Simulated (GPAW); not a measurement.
MgTl:

```
Tl Mg
1.0
     3.62800    0.00000    0.00000
     0.00000    3.62800    0.00000
     0.00000    0.00000    3.62800
Tl Mg
1 1
Direct
  0.50000 0.50000 0.50000
  0.00000 0.00000 0.00000
```

```yaml
Program: GPAW 26.7.0
Task: single point
Functional: PBE
Potentials_or_basis: GPAW PAW data sets (gpaw-data 1.2.1)
Cutoff: 800 eV
Basis: pw
k_mesh: 7 × 7 × 7
Occupations: fermi-dirac, width 0.05 eV
Spin: no spin polarisation
```

On this cell: pressure 1.0 GPa; largest force zero by symmetry; band gap on the k mesh none (metal or under the smearing width).

The same run follows on a disturbed copy (atoms moved at random, drawn with an rms of 0.05 Å):

```
CELL_PARAMETERS angstrom
3.62800 0.00000 0.00000
0.00000 3.62800 0.00000
0.00000 0.00000 3.62800
ATOMIC_POSITIONS crystal
Tl 0.49819 0.50167 0.49561
Mg 0.99246 0.00681 0.00987
```

What changes?

The energy (extrapolated to zero smearing) moves by +1.5 meV/atom; pressure 1.0 GPa; largest force 0.104 eV/Å; band gap on the k mesh none (metal or under the smearing width).

Forces in eV/Å, atoms in the order of the input:
```
Tl  -0.037  0.033  0.092
Mg   0.037 -0.033 -0.092
```

Of two timed runs behind this (PBE single point; inputs of 2 atoms), the shorter took 25 s of wall time and the longer 3.1 min, on one thread of Arm Neoverse N1. The hosts were shared, so the times are rough.
